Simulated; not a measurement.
# HfO2 with Ta replacing Hf: which input changes reach the field gradients?

Cell: a supercell of HfO2 (fluorite type, Fm-3m) built from a structure deposited in the COD, with all atoms left at the host's positions.

```cif
data_Hf7TaO16
_symmetry_space_group_name_H-M 'Fm-3m'
_symmetry_Int_Tables_number 225
_cell_length_a 10.2300
_cell_length_b 10.2300
_cell_length_c 10.2300
_cell_angle_alpha 90.000
_cell_angle_beta 90.000
_cell_angle_gamma 90.000
loop_
_atom_site_label
_atom_site_type_symbol
_atom_site_symmetry_multiplicity
_atom_site_Wyckoff_symbol
_atom_site_fract_x
_atom_site_fract_y
_atom_site_fract_z
Ta Ta 4 a 0.0000 0.0000 0.0000
Hf2 Hf 24 d 0.2500 0.2500 0.0000
Hf8 Hf 4 b 0.5000 0.5000 0.5000
O9 O 32 f 0.1250 0.1250 0.1250
O12 O 32 f 0.6250 0.3750 0.3750
```

One atom of each set is listed; the run and its k-mesh use a cell of 24 atoms with edges of 7.23, 7.23, 7.23 Å.

Reference run. Computed with an electronic-structure code: DFT, PBE, plane waves and PAW, scalar-relativistic, 420 eV cutoff, Γ-centred 3×3×3 k-points, Fermi–Dirac smearing 0.01 eV, cell charge +1.

It gives V_zz (10²¹ V/m²) Hf2 -3.41 (η 0.93), O9 2.45 (η 0.00), among others. Each of these runs changes the input as listed (caps on SCF iterations aside):

A. scf.initial_density.chi_scale: not typed → 0.0; scf.mixing.algorithm: not typed → anderson; scf.mixing.beta: not typed → 0.2; scf.mixing.ndim: not typed → 2
B. scf.occupations.method: fermi_dirac → gaussian; scf.occupations.width: 0.01 → 0.2; hamiltonian.xc: pbe → pbesol; hamiltonian.hubbard: not typed → {sites: [{species: Ta, l: d, u_eff: 8.0}], double_counting: amf}

(1) Which of these changes matter for the gradients?

Answers

(1) 

```csv
run,Hf2 V_zz (η),O9 V_zz (η),"largest change of a gradient tensor, all atoms",note
A,-3.41 (0.93),2.45 (0.00),0.00,converged
B,-3.00 (0.52),3.34 (0.00),1.02,converged; another functional
```

Run B moves them most, on Hf2 (V_zz from -3.41 to -3.00); against its own size the tensor moves most on O9 among sites above 0.3 (by 0.88, V_zz from 2.45 to 3.34).

Run B changes scf.occupations, hamiltonian.xc, hamiltonian.hubbard together, so the table can't tell their shares apart.

On the reference run: The defect repeats with the cell of 24 atoms, so it feels its images: sites between two images don't show the values beside a lone defect, and zeros or small values of η there can come from the images' arrangement. This high-symmetry form of HfO2 is unstable when cold, to shifts of the oxygen columns, towards the tetragonal form. The symmetry of the cell holds that distortion back, wholly or in part, and it would change the field gradients, the more the larger the distortion. A uniform background compensates the cell's charge. Without spin–orbit coupling the gradients at and beside Hf and Ta can be off by some per cent, at some sites by more. The neighbours have not yet relaxed around the defect (largest force 1.4 eV/Å), so a real crystal will differ.

Time and hardware: 3 timed runs behind this (inputs of 24 atoms) took 16 to 23 s of wall time each, on one thread of Intel Xeon 6975P-C (Granite Rapids). Launch command: `dft run input.yaml --threads 1 --pin off --max-ram 3072MiB --backend cpu --events-out ev --progress --plain --runs-dir out`. The machines were shared with other jobs. The program was a development build.
